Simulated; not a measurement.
**SrFeO3: the effect of Hubbard term**

The system is SrFeO3.

```
Sr Fe O
1.0
     3.82881    0.00000    0.00000
     0.00000    3.82881    0.00000
     0.00000    0.00000    3.82881
Sr Fe O
1 1 3
Direct
  0.00000 0.00000 0.00000
  0.50000 0.50000 0.50000
  0.50000 0.50000 0.00000
  0.50000 0.00000 0.50000
  0.00000 0.50000 0.50000
```

The cell is a database's computed one.

Alike in all runs:

- Program: an electronic-structure code
- Task: single point
- Functional: PBEsol
- Potentials or basis: built-in PAW
- Cutoff: 420 eV (not typed: the program's choice for these potentials)
- k mesh: 5 × 5 × 5
- Occupations: fermi-dirac, width 0.05 eV
- Spin: collinear spin, ferromagnetic start
- Starting moments: [0.0, 3.0, 0.0, 0.0, 0.0] μB
- Hubbard projectors: ortho-atomic (the default)
- Double counting: fll (the default)

| Hubbard term | pressure (GPa) | moment (μB) |
| --- | --- | --- |
| none | ? | ? |
| Fe d U = 2 eV | -2.5 | 3.76 |
| Fe d U = 3 eV | -0.1 | 3.99 |
| Fe d U = 4 eV | 1.2 | 4.00 |
| Fe d U = 5 eV | 2.6 | 4.03 |
| Fe d U = 6 eV | 4.2 | 4.10 |
| Fe d U = 8 eV | 7.0 | 4.24 |

**Question.** What does the run with Hubbard term none give?

**Answer.** Pressure -7.1 GPa; moment 3.10 μB.

Worked out: A parabola through the other rows of the pressure, of slope 2.02 GPa per eV there, extrapolates to -6.1 GPa, against the run's -7.1. The moment follows no smooth curve through the other rows.

Caveats: a cell with one magnetic atom can't hold antiferromagnetic order, which such compounds often take; the PAW data sets come from PBE, with cores solved anew for the run's functional, which leaves a small shift of forces and pressure; the magnetic or orbital state may not be the lowest (some runs).

Runs at the PBE level aren't shown here.

Wall-clock times with 5 atoms in the input: PBEsol single point, 2.1 s; PBEsol+U single point (6 runs), 3.2 to 28 s each. They ran on 2 threads of Intel Xeon Platinum 8259CL (Skylake/Cascade Lake). Launch command: `dft run input.yaml --threads 2 --pin off --max-ram 5632MiB --backend cpu --events-out ev --progress --plain --runs-dir out`. This isn't a like-for-like benchmark. The hosts were shared, so the times are rough. The program was a development build.
